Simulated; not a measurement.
**Ge: the effect of functional**

Ge:

```
Ge
1.0
     1.45768   -2.54172    0.00000
     1.45768    2.54172    0.00000
     0.00000    0.00000    4.63109
Ge
2
Direct
  0.33345 0.66655 0.25000
  0.66655 0.33345 0.75000
```

This isn't the form of Ge at room conditions, which is diamond.

The cell isn't the ideal one: volume scaled by 0.94.

Alike in all runs:

```yaml
Program: an electronic-structure code
Task: single point
Potentials_or_basis: all-electron LAPW, scalar-relativistic
Cutoff: 211 eV (chosen from the basis error)
Basis_error_allowed: 0.001 eV/atom
k_mesh: 10 × 10 × 6
Occupations: fermi-dirac, width 0.05 eV
Spin: no spin polarisation
```

Problem. One run gave: pressure 6.1 GPa. Which functional did it use?
A. PBEsol
B. LDA
C. r2SCAN

Solution. A.

```tsv
functional	pressure (GPa)
LDA	4.1
PBEsol	6.1
r2SCAN	7.7
```

Timing: 3 timed runs behind this (inputs of 2 atoms) took 17 to 19 s of wall time each, on one thread of AMD EPYC 7R43 (Zen 3). The hosts were shared, so the times are rough. The program was a development build.
